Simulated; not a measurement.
## Zn2In2S5 single point

input.yaml

```yaml
crystal:
  lattice:
    - [3.860245, 0.0, 0.0]
    - [-1.930123, 3.343073, 0.0]
    - [-1.930123, 1.114358, 15.464373]
  atoms:
    - { symbol: S, position: [0.607, 0.393, 0.821] }
    - { symbol: S, position: [0.469, 0.531, 0.407] }
    - { symbol: S, position: [0.744, 0.256, 0.232] }
    - { symbol: S, position: [0.005, 0.995, 0.015] }
    - { symbol: S, position: [0.868, 0.132, 0.604] }
    - { symbol: In, position: [0.106, 0.894, 0.318] }
    - { symbol: In, position: [0.921, 0.079, 0.763] }
    - { symbol: Zn, position: [0.691, 0.309, 0.073] }
    - { symbol: Zn, position: [0.521, 0.479, 0.563] }
  symmetry: { tolerance: 0.0003 }
kpoints:
  mp_grid: { grid: [3, 3, 3], shift: [0, 0, 0] }
magnetization:
  spin_polarized: false
scf:
  occupations: { method: fermi_dirac }
hamiltonian:
  pseudopotentials: { kind: paw }
  xc: hse06
basis:
  ecutwfc: 420
  fft_grid_basis: typed
output:
  forces: true
  stress: true
  eigenvalues: true
  populations: true
  elf: true
  write_potential: true
  volumetric_format: npy
  dos:
    e_range: [-12, 8]
    de: 0.05
    projected: { site_lists: { In: [In], S: [S], Zn: [Zn] } }
```

Run as

```sh
dft run input.yaml --threads 2 --pin off --max-ram 5120MiB --backend cpu --events-out ev --progress --plain --runs-dir out
```

Excerpt of what it printed:

```
Warning: crystal.lattice misses the space group found at crystal.symmetry.tolerance 3.0e-4 in a digit that the deck types, which is why this is a warning: making the lattice exact moves one of its numbers by a whole unit of that number's last typed decimal, or more. The operation that it misses by the most changes a squared length by the fraction 1.58e-6.
Warning: output.stress: scf.convergence.dr2_threshold = 1e-7 eV (the SCF's general default) is looser than the 9e-10 eV advised for a printed stress (1e-10 eV for each atom of the cell: 9).
Warning: output.stress: scf.exx.energy_threshold = 1e-6 eV is looser than the 9e-8 eV advised for a stress under a hybrid functional (1e-8 eV for each atom of the cell: 9). Every SCF of the exchange loop can meet its threshold on dr2 while the loop round them stops early: no threshold on dr2 bounds what that leaves in the stress. Set scf.exx.energy_threshold to 9e-8 eV or tighter.
exact exchange: scf.exx.singularity resolves to wigner_seitz, which cuts the screened interaction at the faces of the exchange supercell's Wigner-Seitz cell, so that each pair interacts once, at the shortest of its separations (the periodic images that this leaves out come, for a point-like exchange hole, to about 0.001 eV on a filled level).
Pseudopotentials: kind: paw
Pseudopotential: S, paw, valence charge 6, recommended cutoff 420 eV (normal), S.paw
Pseudopotential: In, paw, valence charge 13, recommended cutoff 420 eV (normal), In.paw
Pseudopotential: Zn, paw, valence charge 12, recommended cutoff 420 eV (normal), Zn.paw
Functional definition: HSE06
  exchange = pbe_x - a*pbe_x_sr(omega) + a*exact_x_sr(omega)
  correlation = pbe_c
Crystal: 9 atoms, lattice volume = 199.569 Å³
Basis set: ecut = 420 eV, 3915 PW (Γ), exchange–correlation on 54×54×216 points (8 copies of the dense FFT grid, shifted against one another)
Bands: 49, of which v1, the nominal top of the filled ones, is band 40 counted from 1 (39 counted from 0)
Symmetry: 6 space group operations
Space group: R3m (ITA 160), of the structure as read, at distance tolerance 1.8e-3 Å
k-points: 6 of 27 (time reversal used)
Initial density: superposition of atomic densities (neutral atoms: chi_scale 0, normalization atom), corrected by the library's trained network
Free energy (F): -22359.6179 eV
Frozen-core exchange: fock
Harris-Foulkes:  -22359.6179 eV  (|F-HF|=3.05e-9)
Internal energy: -22359.5852 eV  (E = F + TS)
E sigma→0 (E₀):  -22359.6016 eV
Entropy (-TS):   -0.0327 eV (-3.638 meV/atom)
Fermi energy:    7.0562 eV
--- Per-component energies (eV) ---
  E_band       = -255.1817
  E_kinetic    = 1285.2207
  E_local      = -7574.3372  (includes V_loc(G=0)·N_el)
  E_nonlocal   = 2119.5080
  E_hartree    = 3125.9215
  E_xc         = -947.5291
  E_vxc        = -591.2529  (∫ρ·V_xc dr)
  E_exx        = -205.3584  (= α·E_x^exact, valence–valence)
  E_paw        = -15031.2609  (= ΣΔE_a)
  E_vpaw       = -1335.4454  (= ΣTr[D̂ρ^β])
  E_aug_tail   = -0.0007  (compensation charges beyond the density's cutoff)
  E_ewald      = -5133.5862
  E_core_change = 1.8370  (= ΣΔE_core)
  E_smearing   = -0.0327  (= −TS)
--- Forces (eV/Å), atoms counted from 1 ---
  atom   1  S      0.0000     0.0000     0.7851
  atom   2  S      0.0000     0.0000     1.2764
  atom   3  S      0.0000     0.0000    -0.1022
  atom   4  S      0.0000     0.0000     0.6735
  atom   5  S      0.0000     0.0000     0.2336
  atom   6  In     0.0000     0.0000    -0.5900
  atom   7  In     0.0000     0.0000     0.0994
  atom   8  Zn     0.0000     0.0000    -0.7116
  atom   9  Zn     0.0000     0.0000    -1.6640
--- Stress (GPa, compression-positive) ---
        3.9404       0.0000       0.0000
        0.0000       3.9404       0.0000
        0.0000       0.0000      -0.5412
  P = ⅓ Tr σ = 2.4465 GPa (24.465 kbar)
```

Total energies depend on the potentials used, so only differences within one code and one set of settings carry meaning.

Origin: a database entry at a rescaled volume. Caveats: the exchange threshold is loose for a stress; the SCF threshold is loose for a stress; hybrid functional on a coarse k mesh; atoms or cell far from equilibrium.

Cost: 100 s on 2 threads of Arm Neoverse V1, on a shared host, peak memory 2 GiB (start from the program's own first density).
